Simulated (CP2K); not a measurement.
# LaN under changes of volume

One of the cells (18.504 Å³/atom); the others are scaled copies at fixed shape and fractional positions:

```xyz
2
Lattice="3.7406 0.0000 0.0000 1.8703 3.2395 0.0000 1.8703 1.0798 3.0542" Properties=species:S:1:pos:R:3 pbc="T T T"
La    0.0000    0.0000    0.0000
N     3.7406    2.1596    1.5271
```

| Item | Value |
| --- | --- |
| Program | CP2K 2026.2 |
| Functional | PBE |
| Potentials or basis | GTH_POTENTIALS La GTH-PBE-q11; POTENTIAL_UZH N GTH-PBE-q5; TZVP-MOLOPT-SR-GTH, TZVP-MOLOPT-PBE-GTH basis |
| Density cutoff | 6123 eV |
| k mesh | 9 × 9 × 9 |
| Occupations | fermi-dirac, width 0.05 eV |
| Spin | no spin polarisation |

```csv
volume (Å³/atom),energy over the lowest point (meV/atom),pressure (GPa)
17.394,?,?
17.764,28.65,8.6
18.134,12.57,5.5
18.504,3.28,2.7
18.875,0.00,0.2
19.245,2.12,-2.1
19.615,9.28,-4.2
```

Question: What does the run at 17.394 Å³/atom give?

Answer: Energy over the lowest point 52.38 meV/atom; pressure 12.0 GPa.

Worked out: A Birch-Murnaghan fit of order 3 (a polynomial in V^(-2/3)) to the other rows has its minimum at 18.91 Å³/atom with B0 = V·E''(V) = 120 GPa and B' = 4.2. It gives 52.12 meV/atom at 17.394 Å³/atom, against the run's 52.38, and -dE/dV = 11.9 GPa, against 12.0.

Energies are extrapolated to zero smearing.

Caveats: the basis of atomic orbitals isn't converged, which shifts pressures, moduli and gaps.

Run times: 7 timed runs behind this (PBE single point; inputs of 2 atoms) took 1.7 to 2.4 min of wall time each (median 2.1 min), on one thread of Arm Neoverse V1. Launch command: `OMP_NUM_THREADS=1 cp2k.psmp -i lan_eos.inp -o lan_eos.out`. The hosts were shared with other jobs, which can slow a run.
